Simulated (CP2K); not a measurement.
The system is AlIr.

```
CELL_PARAMETERS angstrom
2.99455 0.00000 0.00000
0.00000 2.99455 0.00000
0.00000 0.00000 2.99455
ATOMIC_POSITIONS crystal
Ir 0.50000 0.50000 0.50000
Al 0.00000 0.00000 0.00000
```

The cell comes from a database or a generator and needn't be the stable form of this composition.

Base run:

```yaml
Program: CP2K 2026.2
Functional: HLE17
Potentials_or_basis: POTENTIAL_UZH Ir GTH-PBE-q17, Al GTH-PBE-q3; TZVP-MOLOPT-PBE-GTH basis
Density_cutoff: 9184 eV
k_mesh: 9 × 9 × 9
Occupations: fermi-dirac, width 0.05 eV
Spin: no spin polarisation
```

Its results: band gap on the k mesh none (metal or under the smearing width); pressure -17.3 GPa.

Question: The run is repeated on the same cell with these changes: functional from HLE17 to AM05. What comes out?

Answer: Band gap on the k mesh none (metal or under the smearing width); pressure -0.6 GPa.

Caveats: the potentials were made for another functional, which shifts forces and pressure; spin-orbit coupling is left out, which moves the levels of the heavy elements; the basis of atomic orbitals isn't converged, which shifts pressures, moduli and gaps; the potentials were made for a functional far from this one (some runs).

Wall time of the runs with 2 atoms in the input: AM05 band structure, 61 s; HLE17 band structure, 2.6 min. They ran on one thread of Arm Neoverse V1. Launch command: `OMP_NUM_THREADS=1 cp2k.psmp -i alir_bands.inp -o alir_bands.out`. This isn't a like-for-like benchmark. The hosts were shared with other jobs, which can slow a run.
